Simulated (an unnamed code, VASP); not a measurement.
# B26P27 (V_B): VASP beside the unnamed code

One calculation is typed for both programs; each brings its own data sets. How far apart do they land? Of the first pair: The structure shown is the start of the unnamed-code relaxation below; VASP solves that cell, so the two are compared at the walk's first step.

Method: plane waves, with VASP 6.6.1 beside it; r2SCAN, in the unnamed code.

**1. Starting point**

The cell holds 53 atoms: 26 B and 27 P. Its edges and angles: a = 9.767 Å, b = 9.767 Å, c = 9.767 Å, α = 60.0°, β = 60.0°, γ = 60.0°. It derives from BP (BP (F-43m)). Nearest the centre at fractional (0.667, 0.333, 0.667): P38 at 1.94 Å, P37 at 1.94 Å, P46 at 1.95 Å, P40 at 1.95 Å, B15 at 3.21 Å, B13 at 3.21 Å, B6 at 3.22 Å, B23 at 3.22 Å. The cell carries charge −3.

**2. The unnamed code: relaxation, r2SCAN**

The unnamed code runs on its PAW soft_1 files.

The two programs are compared at the cell with which this relaxation starts, whose forces are those of its first step.

input.yaml

```yaml
crystal:
  lattice:
    - [0.0, 6.90662457, 6.90662457]
    - [6.90662457, 0.0, 6.90662457]
    - [6.90662457, 6.90662457, 0.0]
  atoms:
    - { symbol: B, position: [0.0, 0.0, 0.0] }
    - { symbol: P, position: [0.25, 0.25, 0.25] }
    - { symbol: B, position: [0.0, 0.0, 0.33333333] }
    - { symbol: P, position: [0.25, 0.25, 0.58333333] }
    - { symbol: B, position: [0.0, 0.0, 0.66666667] }
    - { symbol: P, position: [0.25, 0.25, 0.91666667] }
    - { symbol: B, position: [0.0, 0.33333333, 0.0] }
    - { symbol: P, position: [0.25, 0.58333333, 0.25] }
    - { symbol: B, position: [0.0, 0.33333333, 0.33333333] }
    - { symbol: P, position: [0.25, 0.58333333, 0.58333333] }
    - { symbol: B, position: [0.0, 0.33333333, 0.66666667] }
    - { symbol: P, position: [0.25, 0.58333333, 0.91666667] }
    - { symbol: B, position: [0.0, 0.66666667, 0.0] }
    - { symbol: P, position: [0.25, 0.91666667, 0.25] }
    - { symbol: B, position: [0.0, 0.66666667, 0.33333333] }
    - { symbol: P, position: [0.25, 0.91666667, 0.58333333] }
    - { symbol: B, position: [0.0, 0.66666667, 0.66666667] }
    - { symbol: P, position: [0.25, 0.91666667, 0.91666667] }
    - { symbol: B, position: [0.33333333, 0.0, 0.0] }
    - { symbol: P, position: [0.58333333, 0.25, 0.25] }
    - { symbol: B, position: [0.33333333, 0.0, 0.33333333] }
    - { symbol: P, position: [0.58333333, 0.25, 0.58333333] }
    - { symbol: B, position: [0.33333333, 0.0, 0.66666667] }
    - { symbol: P, position: [0.58333333, 0.25, 0.91666667] }
    - { symbol: B, position: [0.33333333, 0.33333333, 0.0] }
    - { symbol: P, position: [0.58333333, 0.58333333, 0.25] }
    - { symbol: B, position: [0.33333333, 0.33333333, 0.33333333] }
    - { symbol: P, position: [0.58333333, 0.58333333, 0.58333333] }
    - { symbol: B, position: [0.33333333, 0.33333333, 0.66666667] }
    - { symbol: P, position: [0.58333333, 0.58333333, 0.91666667] }
    - { symbol: B, position: [0.33333333, 0.66666667, 0.0] }
    - { symbol: P, position: [0.58333333, 0.91666667, 0.25] }
    - { symbol: B, position: [0.33333333, 0.66666667, 0.33333333] }
    - { symbol: P, position: [0.58333333, 0.91666667, 0.58333333] }
    - { symbol: B, position: [0.33333333, 0.66666667, 0.66666667] }
    - { symbol: P, position: [0.58333333, 0.91666667, 0.91666667] }
    - { symbol: B, position: [0.66666667, 0.0, 0.0] }
    - { symbol: P, position: [0.91666667, 0.25, 0.25] }
    - { symbol: B, position: [0.66666667, 0.0, 0.33333333] }
    - { symbol: P, position: [0.91666667, 0.25, 0.58333333] }
    - { symbol: B, position: [0.66666667, 0.0, 0.66666667] }
    - { symbol: P, position: [0.91666667, 0.25, 0.91666667] }
    - { symbol: B, position: [0.66666667, 0.33333333, 0.0] }
    - { symbol: P, position: [0.91666667, 0.58333333, 0.25] }
    - { symbol: B, position: [0.66666667, 0.33333333, 0.33333333] }
    - { symbol: P, position: [0.91666667, 0.58333333, 0.58333333] }
    - { symbol: P, position: [0.91666667, 0.58333333, 0.91666667] }
    - { symbol: B, position: [0.66666667, 0.66666667, 0.0] }
    - { symbol: P, position: [0.91666667, 0.91666667, 0.25] }
    - { symbol: B, position: [0.66666667, 0.66666667, 0.33333333] }
    - { symbol: P, position: [0.91666667, 0.91666667, 0.58333333] }
    - { symbol: B, position: [0.66666667, 0.66666667, 0.66666667] }
    - { symbol: P, position: [0.91666667, 0.91666667, 0.91666667] }
  host:
    repeats: [3, 3, 3]
    atoms:
      - { symbol: B, position: [0.0, 0.0, 0.0] }
      - { symbol: P, position: [0.75, 0.75, 0.75] }
total_charge: -3
basis:
  ecutwfc: 500
  xc_grid: 2
hamiltonian:
  xc: r2scan
  pseudopotentials: { kind: paw, paw: { folder: soft_1 } }
kpoints:
  mp_grid: { grid: [2, 2, 2], shift: [0.5, 0.5, 0.5] }
scf:
  occupations: { method: fixed }
  max_iter: 100
output:
  forces: true
  charged_corrections:
    epsilon: 9.31
    static_epsilon: 9.42
    defect_position: [0.666667, 0.333333, 0.666667]
relax:
  f_tol: 0.02
  max_steps: 80
  random_displacement: { amplitude: 0.05, seed: 6613 }
checkpoint:
  write: "../qm3.relax.run"
  compress: false
  write_wavefunctions: true
  write_every: 100000
```

Launch:

```bash
$ dft run input.yaml --threads 4 --pin off --max-ram 7536MiB --backend cpu --events-out ev --progress --plain --runs-dir out
```

Numbers of over 12 decimals in the logs are rounded to 6 here.

Log:

```text
Engine: dft, aarch64-unknown-linux-gnu
Pseudopotentials: kind: paw
Pseudopotential: B, paw, valence charge 3, recommended cutoff 500 eV (meta_gga), soft_1/B.paw
Pseudopotential: P, paw, valence charge 5, recommended cutoff 500 eV (meta_gga), soft_1/P.paw
Functional definition: r2SCAN
  parameter k0 = 0.174
  parameter k1 = 0.065
  parameter a1 = 4.9479
  exchange = r2scan_x(k0 = k0, k1 = k1, a1 = a1)
  correlation = r2scan_c
Crystal: 53 atoms, lattice volume = 658.912 Å³
Basis set: ecut = 500 eV, 16625 PW (Γ), exchange–correlation on 144×144×144 points (8 copies of the dense FFT grid, shifted against one another)
Bands: 161, of which v1, the nominal top of the filled ones, is band 108 counted from 1 (107 counted from 0)
Symmetry: 1 space group operations
k-points: 4 of 8 (time reversal used)
Non-local potential: B, projectors of the file, l = 0: 2, l = 1: 2, l = 2: 1
Non-local potential: P, projectors of the file, l = 0: 2, l = 1: 2, l = 2: 1
PAW form: soft (Blöchl's): semilocal exchange-correlation on the pseudo side does not see the compensation charge
PAW frozen core: B, regenerated for the run's functional (the file was generated under x = pbe(κ = 0.804, μ = 0.219515), c = pbe(β = 0.066725))
PAW frozen core: P, regenerated for the run's functional (the file was generated under x = pbe(κ = 0.804, μ = 0.219515), c = pbe(β = 0.066725))
PAW one-centre angular grid: B, 302 points (default); XC on 223 of its mesh's 2233 points in the sphere
PAW one-centre angular grid: P, 302 points (default); XC on 160 Gauss nodes
Initial density: superposition of atomic densities (chi_scale 0.1, normalization cell, long waves kept (reshape's long-wave potential 0.02 eV rms))
Initial wavefunctions: pseudopotential atomic-orbital guess
Functional: x = r2scan, c = r2scan; τ floored in thin density (d = 2e-4 eV/Å³)
SCF iter   1: F=—  HF=-24568.597808 eV  |F-HF|=—  |Δ(HF+E_count)|=         —  Δρ=7.77e-2  dr2=4.51e1  dr2_τ=5.04e0  ethr=3.10e-3  ⟨swp⟩=5.8  Hψ=2353  notcnv=0  defer=192
preconditioner: auto → Resta (q_TF=auto, 2.265 Å⁻¹)  ε∞=4.5  [insulator: Δε(μ)=0.987 eV  Ē_g=11.298 eV  n_scr=136 (ndim 8)  ℏωp=21.3 eV  f_vac=0.000  ε∞_Penn≈4.5]
SCF iter   2: F=—  HF=-24560.812910 eV  |F-HF|=—  |Δ(HF+E_count)|=    7.78e0  Δρ=3.87e-2  dr2=9.49e0  dr2_τ=2.09e-1  ethr=3.10e-3  ⟨swp⟩=3.0  Hψ=1154  notcnv=0  defer=196
SCF iter   3: F=—  HF=-24559.996399 eV  |F-HF|=—  |Δ(HF+E_count)|=   8.17e-1  Δρ=8.24e-3  dr2=4.69e-1  dr2_τ=1.59e-2  ethr=3.10e-3  ⟨swp⟩=3.0  Hψ=920  notcnv=0  defer=192
SCF iter   4: F=—  HF=-24560.020196 eV  |F-HF|=—  |Δ(HF+E_count)|=   2.38e-2  Δρ=1.38e-3  dr2=1.30e-2  dr2_τ=7.31e-4  ethr=2.17e-4  ⟨swp⟩=4.0  Hψ=1123  notcnv=0  defer=202
SCF iter   5: F=—  HF=-24560.023127 eV  |F-HF|=—  |Δ(HF+E_count)|=   2.93e-3  Δρ=4.20e-4  dr2=2.08e-3  dr2_τ=7.31e-5  ethr=6.02e-6  ⟨swp⟩=3.8  Hψ=1104  notcnv=0  defer=204
SCF iter   6: F=—  HF=-24560.023014 eV  |F-HF|=—  |Δ(HF+E_count)|=   1.13e-4  Δρ=7.43e-5  dr2=4.70e-5  dr2_τ=2.52e-6  ethr=9.65e-7  ⟨swp⟩=2.8  Hψ=1008  notcnv=0  defer=204
SCF iter   7: F=-24560.023017 eV  HF=-24560.023018 eV  |F-HF|=6.54e-7  |Δ(HF+E_count)|=   3.75e-6  Δρ=1.54e-5  dr2=1.90e-6  dr2_τ=1.08e-7  ethr=4.63e-9  ⟨swp⟩=5.8  Hψ=2166  notcnv=0
SCF 1 converged in 7 iterations: F = -24560.023017 eV  dr2 = 1.90e-6
  greatest PAW one-centre occupation: 0.779 electrons in one spin orbital (limit 2), on the P atom at site 23 (counted from 0), in its partial waves of l = 0
relax step   1: F+E_penalty+E_count = -24560.02301696 eV  Δ(F+E_penalty+E_count) = +0.000e0 eV  max|allowed force component| = 1.751e0 eV/Å  Δτ_max = 0.0000 Å  (7 SCF iters, dr2 threshold 1.00e-5 eV, accepted)
Initial density: handed on by an earlier stage of this run
Initial wavefunctions: those handed on with the density
iter 1 solved again at ethr=1.67e-4 eV; its pass at ethr=3.10e-3 eV (dr2=3.62e-1 eV) is discarded
SCF iter   1: F=—  HF=-24561.141473 eV  |F-HF|=—  |Δ(HF+E_count)|=         —  Δρ=6.92e-3  dr2=3.69e-1  dr2_τ=1.50e-1  ethr=1.67e-4  ⟨swp⟩=2.0  Hψ=2523  notcnv=0  defer=193
preconditioner: auto → Resta (q_TF=auto, 2.265 Å⁻¹)  ε∞=4.7  [insulator: Δε(μ)=0.613 eV  Ē_g=11.030 eV  n_scr=136 (ndim 8)  ℏωp=21.3 eV  f_vac=0.000  ε∞_Penn≈4.7]
SCF iter   2: F=—  HF=-24561.212495 eV  |F-HF|=—  |Δ(HF+E_count)|=   7.10e-2  Δρ=3.96e-3  dr2=8.91e-2  dr2_τ=1.00e-3  ethr=1.67e-4  ⟨swp⟩=3.0  Hψ=895  notcnv=0  defer=204
SCF iter   3: F=—  HF=-24561.211030 eV  |F-HF|=—  |Δ(HF+E_count)|=   1.46e-3  Δρ=6.29e-4  dr2=2.65e-3  dr2_τ=9.10e-5  ethr=4.13e-5  ⟨swp⟩=4.0  Hψ=1076  notcnv=0  defer=204
SCF iter   4: F=—  HF=-24561.211479 eV  |F-HF|=—  |Δ(HF+E_count)|=   4.49e-4  Δρ=1.55e-4  dr2=1.92e-4  dr2_τ=6.32e-6  ethr=1.23e-6  ⟨swp⟩=3.2  Hψ=1117  notcnv=0  defer=204
[...]
k-point 2: bands = [... 104 lower, 7.6631, 8.3892, 9.1970, 9.3501, 10.2210, 11.0326, 11.0834, 11.1204, ... 49 higher]
  k-point 3: bands = [... 104 lower, 7.6630, 8.3892, 9.1971, 9.3502, 10.2209, 11.0327, 11.0834, 11.1204, ... 49 higher]
--- Relaxed structure (5 steps of the walk, 4 accepted, 0 SCFs on fresh bases) ---
  F+E_penalty+E_count = -24561.58030639 eV   max|allowed force component| = 1.474e-2 eV/Å
  atoms:
    - { symbol: B, position: [-0.000415776, 0.000633457, -0.000348441] }
    - { symbol: P, position: [0.248648, 0.251628, 0.248735] }
    - { symbol: B, position: [-0.000449497, 0.000730116, 0.333918] }
    - { symbol: P, position: [0.248827, 0.251650, 0.584811] }
    - { symbol: B, position: [0.00170066, 0.00419915, 0.663947] }
    - { symbol: P, position: [0.251456, 0.251249, 0.915444] }
    - { symbol: B, position: [0.000359629, 0.332123, 0.000460618] }
    - { symbol: P, position: [0.250145, 0.583151, 0.250231] }
    - { symbol: B, position: [0.00170063, 0.330826, 0.337287] }
    - { symbol: P, position: [0.251442, 0.582274, 0.584458] }
    - { symbol: B, position: [0.00164294, 0.330575, 0.663721] }
    - { symbol: P, position: [0.251448, 0.582303, 0.915483] }
    - { symbol: B, position: [0.000332821, 0.667327, 0.000467065] }
    - { symbol: P, position: [0.250133, 0.917045, 0.250212] }
    - { symbol: B, position: [-0.000427963, 0.666535, 0.333805] }
    - { symbol: P, position: [0.248597, 0.915496, 0.584843] }
    - { symbol: B, position: [0.000364899, 0.667324, 0.665305] }
    - { symbol: P, position: [0.250151, 0.917082, 0.916275] }
    - { symbol: B, position: [0.333845, 0.000717265, -0.000368334] }
    - { symbol: P, position: [0.584702, 0.251640, 0.248926] }
    - { symbol: B, position: [0.333694, 0.000602565, 0.333813] }
    - { symbol: P, position: [0.586178, 0.253157, 0.586261] }
    - { symbol: B, position: [0.333750, 0.000629847, 0.665823] }
    - { symbol: P, position: [0.585122, 0.252096, 0.910466] }
    - { symbol: B, position: [0.337214, 0.330826, 0.00176556] }
    - { symbol: P, position: [0.584387, 0.582264, 0.251521] }
    - { symbol: B, position: [0.333725, 0.332707, 0.333825] }
    - { symbol: P, position: [0.585218, 0.577262, 0.585219] }
    - { symbol: B, position: [0.337956, 0.330712, 0.663878] }
    - { symbol: P, position: [0.584130, 0.582196, 0.915342] }
    - { symbol: B, position: [0.333718, 0.666515, -0.000354504] }
    - { symbol: P, position: [0.584719, 0.915533, 0.248754] }
    - { symbol: B, position: [0.333836, 0.666471, 0.333907] }
    - { symbol: P, position: [0.584753, 0.915723, 0.584813] }
    - { symbol: B, position: [0.337291, 0.668560, 0.663994] }
    - { symbol: P, position: [0.584368, 0.918418, 0.915414] }
    - { symbol: B, position: [0.663885, 0.00414551, 0.00181138] }
    - { symbol: P, position: [0.915367, 0.251246, 0.251526] }
    - { symbol: B, position: [0.665732, 0.000654107, 0.333845] }
    - { symbol: P, position: [0.910423, 0.252095, 0.585184] }
    - { symbol: B, position: [0.663766, 0.00491523, 0.663858] }
    - { symbol: P, position: [0.915253, 0.251030, 0.915335] }
    - { symbol: B, position: [0.663631, 0.330565, 0.00174044] }
    - { symbol: P, position: [0.915420, 0.582300, 0.251551] }
    - { symbol: B, position: [0.663782, 0.330707, 0.338009] }
    - { symbol: P, position: [0.915284, 0.582203, 0.584216] }
    - { symbol: P, position: [0.916560, 0.583458, 0.916644] }
    - { symbol: B, position: [0.665210, 0.667329, 0.000459457] }
    - { symbol: P, position: [0.916177, 0.917094, 0.250230] }
    - { symbol: B, position: [0.663918, 0.668596, 0.337318] }
    - { symbol: P, position: [0.915351, 0.918401, 0.584441] }
    - { symbol: B, position: [0.663663, 0.668574, 0.663720] }
    - { symbol: P, position: [0.915373, 0.918443, 0.915427] }
```

Run time: 2.4 min. Hardware: 4 threads of Arm Neoverse V1, shared host; peak memory 3 GiB.

In the SCF lines HF is the Harris–Foulkes energy and dr2 the Hartree energy of the density residual, in eV; the loop may stop once dr2 is under the threshold and the program's other checks hold. Hψ counts applications of the Hamiltonian.

(Continued in part 2 of 2.)

[Lines on the potential files, build, host, timing and source positions are cut from VASP's logs without a mark.]

[Logs are printed without paths, hosts, clocks, repeated set-up lines and the standing remarks that a program may print on its own settings, such as how far it seeks lower states.]

[Hosts, paths, dates, database ids (printed as entryN), source tags and the programs' standing remarks are cut or masked in the printed files.]

[VASP runs that did not converge can be left out without a line of their own.]
